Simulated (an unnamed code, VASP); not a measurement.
**One calculation of Li2S, two programs**

Contents of INCAR:

```
SYSTEM = Li2S
PREC = Accurate
ENCUT = 520
EDIFF = 1E-7
ISMEAR = 0
SIGMA = 0.05
LREAL = .False.
LASPH = .True.
NELM = 60
ALGO = Normal
ISIF = 2
LWAVE = .False.
LCHARG = .False.
GGA = PS
NBANDS = 13
```

KPOINTS

```
regular mesh
0
Gamma
  8 8 8
  0 0 0
```

POSCAR

```
Li2S
1.0
    0.0000000000      3.2036679575      2.2649932459
    3.2036679575      0.0000000000      2.2649932459
    3.2036679575      3.2036679575      0.0000000000
Li S
2 1
Direct
    0.2500000000      0.2500000000      0.2500000000
    0.7500000000      0.7500000000      0.7500000000
    0.0000000000      0.0000000000      0.0000000000
```

Input for the unnamed code:

```yaml
crystal:
  lattice:
    - [0.0, 3.2036679575, 2.2649932459]
    - [3.2036679575, 0.0, 2.2649932459]
    - [3.2036679575, 3.2036679575, 0.0]
  atoms:
    - { symbol: Li, position: [0.25, 0.25, 0.25] }
    - { symbol: Li, position: [0.75, 0.75, 0.75] }
    - { symbol: S, position: [0.0, 0.0, 0.0] }
basis:
  ecutwfc: 420
kpoints:
  mp_grid: { grid: [8, 8, 8] }
hamiltonian:
  xc: pbesol
scf:
  occupations: { method: gaussian, width: 0.05 }
output:
  forces: true
  stress: true
  eigenvalues: true
```

Alike in both runs: task single point; functional PBEsol; k mesh 8 × 8 × 8; occupations gaussian, width 0.05 eV; no spin polarisation.

|  | VASP | unnamed code |
| --- | --- | --- |
| version | VASP 6.6.1 | unnamed code |
| potentials or method | VASP PAW PBE potentials, release 64 (Li_sv, S) | scalar-relativistic, plane waves, PAW |
| plane-wave cutoff (eV) | 520 | 420 |
| valence electrons in the cell | 12 | 12 |

The unnamed code gave:

| Property | Result |
| --- | --- |
| gap on the k mesh at the Fermi level (eV) | 2.33 |
| least direct gap on the mesh (eV) | 3.46 |

**Question.** Which values does VASP return?

**Answer.** gap on the k mesh at the Fermi level (eV): 2.33; least direct gap on the mesh (eV): 3.48.

 A k mesh can miss the band edges.
